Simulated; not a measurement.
## AgI: frozen-core PAW against all-electron methods

```yaml
crystal:
  lattice:
    - [0.00000, 3.03350, 3.06384]
    - [3.03350, 0.00000, 3.06384]
    - [3.03350, 3.03350, 0.00000]
  atoms:
    - { symbol: Ag, position: [0.00000, 0.00000, 0.00000] }
    - { symbol: I, position: [0.50000, 0.50000, 0.50000] }
```

Atoms are numbered in the order listed.

Conventional cell: a = 4.290 Å, b = 4.290 Å, c = 6.128 Å, α = 90.00°, β = 90.00°, γ = 90.00°. Ag (atom 1) is surrounded by 6 I at 3.03 to 3.06 Å. I (atom 2) has 6 Ag at 3.03 to 3.06 Å as nearest neighbours.

The cell is COD entry 1509386, as deposited and not checked against the literature; nothing was relaxed. The listed cell was then made from it by scaling, straining or moving an atom.

No spin–orbit coupling, which matters for the heavy atoms here.

All numbers are computed: DFT, PBEsol, PAW with the program's default frozen-core files, scalar-relativistic; DFT, PBEsol, all-electron LAPW, scalar-relativistic.

For PAW: a Γ-centred 8×8×8 k mesh, Fermi–Dirac smearing of 0.02 eV, cutoff 420 eV, no spin polarisation; the PAW files were made with PBE, and the program remakes their frozen cores for this functional. LAPW targets a basis error of 0.25 meV/atom. The runs share mesh, smearing and spin set-up. Plane-wave (PAW) pressures include the program's estimate of the Pulay term.

Stress and pressure are positive in compression.

PAW results:

```csv
quantity,PAW
pressure (GPa),-2.06
stress xx (GPa),-1.98
stress zz (GPa),-2.22
band gap (eV),0.483
```

Q: What does full-potential LAPW give for the same quantities?

A: 
```json
{"quantity": "pressure (GPa)", "LAPW": "-2.05"}
{"quantity": "stress xx (GPa)", "LAPW": "-1.98"}
{"quantity": "stress zz (GPa)", "LAPW": "-2.21"}
{"quantity": "band gap (eV)", "LAPW": "0.484"}
```

Of two timed runs behind this (inputs of 2 atoms), the shorter took 2.9 s of wall time and the longer 12 s, on one thread of Intel Xeon 6975P-C (Granite Rapids). Launch command: `dft run input.yaml --threads 1 --pin off --max-ram 3072MiB --backend cpu --events-out ev --progress --plain --runs-dir out`. The hosts were shared with other jobs. The program was a development build.
